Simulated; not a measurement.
In₂Se₃: iterations to self-consistency

The calculation used an electronic-structure code, DFT r2SCAN, scalar-relativistic, plane waves, PAW.

```
In Se
1.0
     3.97541    0.00000    0.00000
     1.98610    3.44403    0.00000
     0.01644    0.02833    9.86408
In Se
2 3
Direct
  0.33315 0.33417 0.81037
  0.66685 0.66583 0.18963
  0.00000 0.00000 0.00000
  0.33344 0.33118 0.32365
  0.66656 0.66882 0.67635
```

The plane-wave cutoff is 500 eV, the Γ-centred k-mesh is 10×10×4 and the occupation rule is Gaussian smearing, 0.02 eV. The spin treatment is unpolarised.

Each run starts from superposed atomic densities and uses the program's default quasi-Newton mixer with a history of 8, at most 120 iterations and the default threshold on the density residual; only the mixing preconditioner differs.

| mixing preconditioner | iterations | converged | density residual (eV) at iterations 1, 3, 5 |
| --- | --- | --- | --- |
| kerker | 12 | yes | 2.9 0.076 0.0012 |
| kerker-dos | 9 | yes | 2.9 1.1 0.0073 |
| local-kerker | 9 | yes | 2.9 0.088 0.00024 |
| resta | 10 | yes | 2.9 0.052 0.00065 |

Cost: 4 runs of about 9.4 core-minutes in all, on Oxide Virtual Turin-like Processor (Zen 5) (shared hosts).